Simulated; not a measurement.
ZrRu: computed DOS

```yaml
crystal:
  lattice:
    - [3.25000, 0.00000, 0.00000]
    - [0.00000, 3.25000, 0.00000]
    - [0.00000, 0.00000, 3.25000]
  atoms:
    - { symbol: Zr, position: [0.50000, 0.50000, 0.50000] }
    - { symbol: Ru, position: [0.00000, 0.00000, 0.00000] }
```

The geometry is COD entry 1539013, unchecked; take it as a test cell.

The calculation used DFT, PBEsol, all-electron LAPW, scalar-relativistic.

Numerical set-up: a Γ-centred 13×13×13 k mesh, Fermi–Dirac smearing of 0.08 eV, basis error target 0.25 meV/atom, no spin polarisation.

(1) Where is the centre of the filled Ru 4d states between -14 eV and the top of the filled states?

(2) Tabulate the density of states.

Results:

(1) -2.64 eV from the Fermi level.

(2) States per eV and cell, averaged over 0.4 eV, from -6.6 to 2.4 eV, with energies (bin centres) from the Fermi level; empty bins are left out. The partial columns, the largest 4 alone, are projections on Löwdin-orthogonalised atomic shells (those that the program's projection atoms carry: the occupied ones and, for some elements, an empty d or f shell; other empty shells have no column), summed over atoms of an element. Weights on diffuse s and p shells depend on that basis and aren't pure angular character.
| E (eV) | total | Ru 4d | Zr 4d | Ru 5s | Zr 5s |
| --- | --- | --- | --- | --- | --- |
| -6.5 | 0.06 | 0.00 | 0.00 | 0.02 | 0.03 |
| -6.1 | 0.12 | 0.00 | 0.00 | 0.05 | 0.06 |
| -5.7 | 0.17 | 0.00 | 0.00 | 0.07 | 0.08 |
| -5.3 | 0.24 | 0.01 | 0.01 | 0.09 | 0.10 |
| -4.9 | 0.54 | 0.11 | 0.11 | 0.14 | 0.14 |
| -4.5 | 1.90 | 0.78 | 0.55 | 0.28 | 0.23 |
| -4.1 | 2.82 | 1.43 | 0.80 | 0.26 | 0.25 |
| -3.7 | 3.50 | 2.06 | 0.98 | 0.17 | 0.23 |
| -3.3 | 1.96 | 1.23 | 0.55 | 0.05 | 0.09 |
| -2.9 | 4.52 | 3.24 | 1.14 | 0.05 | 0.01 |
| -2.5 | 2.89 | 2.11 | 0.68 | 0.04 | 0.01 |
| -2.1 | 3.23 | 2.43 | 0.55 | 0.13 | 0.05 |
| -1.7 | 3.55 | 2.52 | 0.67 | 0.15 | 0.11 |
| -1.3 | 2.63 | 1.71 | 0.57 | 0.09 | 0.17 |
| -0.9 | 0.88 | 0.36 | 0.29 | 0.06 | 0.11 |
| -0.5 | 0.63 | 0.26 | 0.22 | 0.04 | 0.06 |
| -0.1 | 0.51 | 0.19 | 0.22 | 0.03 | 0.04 |
| 0.3 | 0.96 | 0.52 | 0.37 | 0.03 | 0.01 |
| 0.7 | 2.41 | 1.15 | 1.03 | 0.09 | 0.07 |
| 1.1 | 3.06 | 1.04 | 1.71 | 0.06 | 0.12 |
| 1.5 | 2.93 | 0.79 | 1.87 | 0.07 | 0.05 |
| 1.9 | 3.17 | 0.74 | 2.09 | 0.14 | 0.03 |
| 2.3 | 2.04 | 0.37 | 1.38 | 0.15 | 0.02 |

Time and hardware: the run behind this (2 atoms in its input) took 30 s of wall time on one thread of Intel Xeon 6975P-C (Granite Rapids), with a peak memory of 0.54 GiB. Launch command: `dft run input.yaml --threads 1 --pin off --max-ram 3072MiB --backend cpu --events-out ev --progress --plain --runs-dir out`. The host was shared, and the program was a development build.
